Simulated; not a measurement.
Input, command and steps of a relaxation.

```yaml
crystal:
  lattice:
    - [2.8187303838, 0.0, 0.0]
    - [-1.4093651919, 2.4410921188, 0.0]
    - [0.0, 0.0, 13.8089023255]
  atoms:
    - { symbol: Ag, position: [0.0, 0.0, 0.0] }
    - { symbol: Ag, position: [0.3333333333, 0.6666666667, 0.1666666667] }
    - { symbol: Ag, position: [0.6666666667, 0.3333333333, 0.3333333333] }
    - { symbol: Pt, position: [1.0, 1.0, 0.5] }
    - { symbol: Pt, position: [0.3333333333, 0.6666666667, 0.6666666667] }
    - { symbol: Pt, position: [0.6666666667, 0.3333333333, 0.8333333333] }
basis:
  ecutwfc: 420
kpoints:
  mp_grid: { grid: [12, 12, 4] }
hamiltonian:
  xc: pbesol
scf:
  occupations: { method: gaussian, width: 0.1 }
output:
  forces: true
  stress: true
  eigenvalues: true
  populations: true
relax:
  adjacent_minimum: "off"
  f_tol: 0.01
  max_steps: 45
  cell: { stress_tol: 0.05 }
```

```bash
dft run input.yaml --threads 2 --pin off --max-ram 5120MiB --backend cpu --events-out ev --progress --plain --runs-dir out
```

Method: DFT PBEsol, scalar-relativistic, plane waves, PAW.

Of 7 frames 7 are shown, positions in Å and forces in eV/Å; the SCF threshold varies from step to step. Steps run on the plane waves of an earlier cell, with a Pulay correction in the pressure. The basis is chosen afresh for the last frame, the zero of the energies, and can be on the way; energy and pressure step there, also at an unchanged geometry. The mark taken_back stands on steps that the optimiser undid.

```xyz
6
Lattice="2.8187 0.0000 0.0000 -1.4094 2.4411 0.0000 0.0000 0.0000 13.8089" Properties=species:S:1:pos:R:3:forces:R:3 pbc="T T T" step=1 free_energy_over_end_meV_per_atom=11.18 pressure_GPa=-3.00
Ag    0.0000    0.0000    0.0000    0.0000    0.0000   -0.2180
Ag    0.0000    1.6274    2.3015    0.0000    0.0000    0.0000
Ag    1.4094    0.8137    4.6030    0.0000    0.0000    0.2180
Pt    1.4094    2.4411    6.9045    0.0000    0.0000    0.3440
Pt    0.0000    1.6274    9.2059    0.0000    0.0000    0.0000
Pt    1.4094    0.8137   11.5074    0.0000    0.0000   -0.3440
6
Lattice="2.7495 0.0000 0.0000 -1.3747 2.3811 0.0000 0.0000 0.0000 13.9196" Properties=species:S:1:pos:R:3:forces:R:3 pbc="T T T" step=2 free_energy_over_end_meV_per_atom=21.84 pressure_GPa=8.58 taken_back
Ag    0.0000    0.0000   -0.1048    0.0000    0.0000    0.1740
Ag    0.0000    1.5874    2.3199    0.0000    0.0000    0.0000
Ag    1.3747    0.7937    4.7446    0.0000    0.0000   -0.1740
Pt    1.3747    2.3811    7.0820    0.0000    0.0000   -0.7810
Pt    0.0000    1.5874    9.2798    0.0000    0.0000    0.0000
Pt    1.3747    0.7937   11.4775    0.0000    0.0000    0.7810
6
Lattice="2.7901 0.0000 0.0000 -1.3951 2.4163 0.0000 0.0000 0.0000 14.0056" Properties=species:S:1:pos:R:3:forces:R:3 pbc="T T T" step=3 free_energy_over_end_meV_per_atom=0.45 pressure_GPa=-0.90
Ag    0.0000    0.0000   -0.0511    0.0000    0.0000   -0.0610
Ag    0.0000    1.6109    2.3343    0.0000    0.0000    0.0000
Ag    1.3951    0.8054    4.7197    0.0000    0.0000    0.0610
Pt    1.3951    2.4163    7.0617    0.0000    0.0000   -0.0650
Pt    0.0000    1.6109    9.3371    0.0000    0.0000    0.0000
Pt    1.3951    0.8054   11.6124    0.0000    0.0000    0.0650
6
Lattice="2.7804 0.0000 0.0000 -1.3902 2.4079 0.0000 0.0000 0.0000 14.0004" Properties=species:S:1:pos:R:3:forces:R:3 pbc="T T T" step=4 free_energy_over_end_meV_per_atom=0.14 pressure_GPa=0.62
Ag    0.0000    0.0000   -0.0621    0.0000    0.0000    0.0770
Ag    0.0000    1.6053    2.3334    0.0000    0.0000    0.0000
Ag    1.3902    0.8026    4.7288    0.0000    0.0000   -0.0770
Pt    1.3902    2.4079    7.0531    0.0000    0.0000    0.0320
Pt    0.0000    1.6053    9.3336    0.0000    0.0000    0.0000
Pt    1.3902    0.8026   11.6141    0.0000    0.0000   -0.0320
6
Lattice="2.7799 0.0000 0.0000 -1.3900 2.4075 0.0000 0.0000 0.0000 14.0512" Properties=species:S:1:pos:R:3:forces:R:3 pbc="T T T" step=5 free_energy_over_end_meV_per_atom=-0.07 pressure_GPa=-0.08
Ag    0.0000    0.0000   -0.0550    0.0000    0.0000    0.0000
Ag    0.0000    1.6050    2.3419    0.0000    0.0000    0.0000
Ag    1.3900    0.8025    4.7387    0.0000    0.0000    0.0000
Pt    1.3900    2.4075    7.0784    0.0000    0.0000    0.0090
Pt    0.0000    1.6050    9.3674    0.0000    0.0000    0.0000
Pt    1.3900    0.8025   11.6565    0.0000    0.0000   -0.0090
6
Lattice="2.7803 0.0000 0.0000 -1.3901 2.4078 0.0000 0.0000 0.0000 14.0418" Properties=species:S:1:pos:R:3:forces:R:3 pbc="T T T" step=6 free_energy_over_end_meV_per_atom=-0.07 pressure_GPa=0.00
Ag    0.0000    0.0000   -0.0549    0.0000    0.0000    0.0000
Ag    0.0000    1.6052    2.3403    0.0000    0.0000    0.0000
Ag    1.3901    0.8026    4.7355    0.0000    0.0000    0.0000
Pt    1.3901    2.4078    7.0744    0.0000    0.0000    0.0000
Pt    0.0000    1.6052    9.3612    0.0000    0.0000    0.0000
Pt    1.3901    0.8026   11.6481    0.0000    0.0000    0.0000
6
Lattice="2.7803 0.0000 0.0000 -1.3901 2.4078 0.0000 0.0000 0.0000 14.0418" Properties=species:S:1:pos:R:3:forces:R:3 pbc="T T T" step=7 free_energy_over_end_meV_per_atom=0.00 pressure_GPa=0.01
Ag    0.0000    0.0000   -0.0549    0.0000    0.0000    0.0000
Ag    0.0000    1.6052    2.3403    0.0000    0.0000    0.0000
Ag    1.3901    0.8026    4.7355    0.0000    0.0000    0.0000
Pt    1.3901    2.4078    7.0744    0.0000    0.0000    0.0000
Pt    0.0000    1.6052    9.3612    0.0000    0.0000    0.0000
Pt    1.3901    0.8026   11.6481    0.0000    0.0000    0.0000
```

Time: 100 s on 2 threads of Arm Neoverse V1, with other jobs on the host, peak memory 0.62 GiB.

Spin–orbit coupling is left out, which can shift energies with elements as heavy as these.